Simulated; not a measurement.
PbSe with indium replacing Pb: Gradients around a point defect

Defect: indium replacing Pb, cell charge +1, 54 atoms; a supercell of PbSe (rock salt type, Fm-3m) built from an entry of the Crystallography Open Database (COD), with the ions relaxed around the defect (PBE).

Space group Fm-3m (No. 225); a = 18.3639 Å.

```csv
site,Wyckoff,site symmetry,x,y,z
In,4a,m-3m,0.0000,0.0000,0.0000
Pb2,48h,m.m2,0.1668,0.1668,0.0000
Pb5,32f,.3m,0.3330,0.1670,0.1670
Pb15,24e,4m.m,0.5000,0.5000,0.3319
Se28,32f,.3m,0.1663,0.1663,0.1663
Se30,24e,4m.m,0.5000,0.5000,0.1558
Se32,48i,m.m2,0.5000,0.3342,0.3342
Se41,4b,m-3m,0.5000,0.5000,0.5000
```

One atom of each set is listed; the run and its k-mesh use a cell of 54 atoms with edges of 12.99, 12.99, 12.99 Å.

Level of theory: DFT, PBE, plane waves and PAW, scalar-relativistic, 420 eV cutoff, Γ-centred 2×2×2 k-points, Fermi–Dirac smearing 0.01 eV, cell charge +1.

Conventions: |V_zz| ≥ |V_yy| ≥ |V_xx|, η = (V_xx − V_yy)/V_zz, C_Q = eQV_zz/h.

Moments used: Q(115In) = 772.0 mb. A dash for C_Q marks nuclei without such a moment.

(1) What gradients do the nuclei at and around the defect feel?

## Answers

(1) The run is not spin-polarised.

```csv
site,atoms alike,distance (Å),to the next image (Å),V_zz (10²¹ V/m²),η,C_Q (MHz)
In,1,0.00,12.99,0.00,–,0
Se30,6,2.86,11.15,7.29,0.00,–
Pb2,12,4.33,8.65,-1.96,0.97,–
Se28,8,5.29,9.19,0.11,0.00,–
Pb15,6,6.09,9.69,11.54,0.00,–
Se32,12,6.85,6.85,-1.04,0.92,–
Pb5,8,7.50,7.50,-0.044,0.00,–
Se41,1,9.18,9.18,0.00,–,–
```

In the pure host every site is cubic and has no gradient, so all of these come from the defect and its images; values under about 0.05 can also be noise of the relaxation.

The impurity has 6 Se at 2.86 Å.

The defect repeats with the cell of 54 atoms, so it feels its images. Se32, Pb5 and Se41 lie about as near to a second image as to the first, so V_zz and η there (zeros too) aren't those beside a lone defect. The relaxation keeps the site symmetry m-3m of the start, so the impurity can't leave its site; a start off the site could end lower. The gap on the mesh is only 0.22 eV, so the electronic state itself may be unsound. A uniform background compensates the cell's charge. Spin–orbit coupling is left out, which by the program's warning shifts gradients at and beside heavy atoms such as Pb by some per cent, and by up to a factor of two. With a gap of 0.2 eV on this mesh, small gradients can still move by 0.1 × 10²¹ V/m² or more as the k-mesh gets denser. Where η is near 1 the sign of V_zz means little.

Cost: a run of the calculation behind this (54 atoms in its input) took 6 min on 4 threads of Arm Neoverse V1, with a peak memory of 7.7 GiB. The command was `dft run input.yaml --threads 4 --pin off --max-ram 10240MiB --backend cpu --events-out ev --progress --plain --runs-dir out`. The machine was shared with other jobs. The program was a development build.
